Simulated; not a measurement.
Ag and its substituted relatives

Level of theory: DFT r2SCAN, scalar-relativistic, plane waves, PAW. Run with 500 eV cutoff, 18×18×6 k-mesh, Gaussian smearing of 0.10 eV, no spin polarisation.

Starting point, cell and atoms relaxed:

```
CELL_PARAMETERS angstrom
2.90339 0.00000 0.00000
-1.45169 2.51441 0.00000
0.00000 0.00000 9.48337
ATOMIC_POSITIONS crystal
Ag 0.00000 0.00000 0.00000
Ag 0.00000 0.00000 0.50000
Ag 0.33333 0.66667 0.25000
Ag 0.66667 0.33333 0.75000
```

Each substitution replaces an element on all its sites; cell and atoms are then relaxed within the symmetry of the start. The crystals needn't be the stable forms of their compositions. Mesh and smearing follow each crystal's size and gap, and all runs are without spin polarisation.

Energies of formation count from the elements' standard states in the same functional (gases as molecules, bromine and mercury as crystals, carbon as graphite, phosphorus as black phosphorus), at zero temperature and without zero-point motion.

Spin-orbit coupling is left out, which matters for the bands and energies of heavy elements.

**Question.** Rank these by volume per atom, smallest first.
A. Ag (the start)
B. Cd (Ag→Cd)
C. Tl (Ag→Tl)
D. Cu (Ag→Cu)
E. Au (Ag→Au)

**Answer.** D (11.45 Å³), A (17.31 Å³), E (17.56 Å³), B (22.11 Å³), C (30.22 Å³).

**Question.** Rank them by formation energy in this structure, most negative first. Some lie within 10 meV/atom of each other, which is a tie at this accuracy.
A. Tl (Ag→Tl)
B. Au (Ag→Au)
C. Ag (the start)
D. Cd (Ag→Cd)
E. Cu (Ag→Cu)

**Answer.** C (0.004 eV/atom), D (0.005 eV/atom), E (0.005 eV/atom), B (0.005 eV/atom), A (0.017 eV/atom).

Timing: 10 of the runs behind this took 8 s to 6.1 min of wall time each (median 57 s), on one thread of Arm Neoverse V1 or virtual AMD Turin (Zen 5), where recorded. Launch command of the longest: `dft run input.yaml --threads 1 --pin off --max-ram 2560MiB --backend cpu --events-out ev --progress --plain --runs-dir out`. Some hosts were shared, so the times are rough. The program was a development build.
